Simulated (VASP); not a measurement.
Write the native input for VASP 6.6.1 that does the following.

```yaml
Task: relaxation of cell and atoms
Functional: LDA
Potentials_or_basis: VASP PAW LDA potentials, release 64 (Te, Pd)
Cutoff: 600 eV
k_mesh: 12 × 12 × 7
Occupations: methfessel-paxton, width 0.1 eV
Spin: no spin polarisation
Target_pressure: 7.95 GPa
Further_INCAR_settings: ALGO = Normal; EDIFF = 1e-06; IBRION = 2; EDIFFG = -0.01; NSW = 90; ISIF = 3
Target_pressure: 7.95 GPa
```

The structure of Te2Pd (Merenskyite) lies in POSCAR:

```
Te2Pd
1.0
    4.0365000000      0.0000000000      0.0000000000
   -2.0182500000      3.4957115424      0.0000000000
    0.0000000000      0.0000000000      5.1262000000
Te Pd
2 1
Direct
    0.3333333333      0.6666666667      0.2500000000
    0.6666666667      0.3333333333      0.7500000000
    0.0000000000      0.0000000000      0.0000000000
```

One way to write it, as run:

INCAR

```
SYSTEM = Te2Pd
PREC     = Accurate       ! precision mode
ENCUT    = 600            ! plane-wave cutoff, eV
EDIFF    = 1E-6           ! SCF threshold, eV
ISMEAR   = 1              ! smearing method
SIGMA    = 0.1            ! smearing width, eV
LREAL    = .FALSE.        ! projectors in reciprocal space
LASPH    = .TRUE.         ! aspherical terms in the spheres
NELM     = 80             ! most SCF steps
ALGO     = Normal         ! electronic algorithm
ISIF     = 3              ! what is computed and relaxed
LWAVE    = .FALSE.        ! write WAVECAR
LCHARG   = .FALSE.        ! write CHGCAR
GGA      = CA             ! functional
IBRION   = 2              ! ionic algorithm
NSW      = 90             ! ionic steps
EDIFFG   = -0.01          ! ionic threshold
PSTRESS  = 79.5
```

KPOINTS

```
regular mesh
0
G
  12 12 7
  0 0 0
```

Potentials or basis: VASP PAW LDA potentials, release 64 (Te, Pd).

The run is started by

```bash
$ cat potpaw_LDA.64/Te/POTCAR potpaw_LDA.64/Pd/POTCAR > POTCAR
$ mpirun -np 1 vasp_std > vasp.out
```

It gave:

The relaxed volume is 21.53 Å³/atom, the relaxed cell is a = 3.931 Å, b = 3.931 Å, c = 4.828 Å, α = 90.00°, β = 90.00°, γ = 120.00° and the space group after relaxing (to 0.05 Å) is P-3m1 (No. 164). The energy change on relaxing (the enthalpy is what falls) is +23.1 meV/atom. The ionic steps are 11 and the pressure after relaxing is 8.0 GPa. The largest force after relaxing is 0.009 eV/Å. The band gap on the k mesh is none (metal or under the smearing width).

Caveat: the cell is relaxed towards a set pressure, so the enthalpy falls and the energy may rise.

Run time: 4.9 min on 1 thread of Intel(R) Xeon(R) 6975P-C (Granite Rapids) (shared host), peak memory 0.29 GiB.
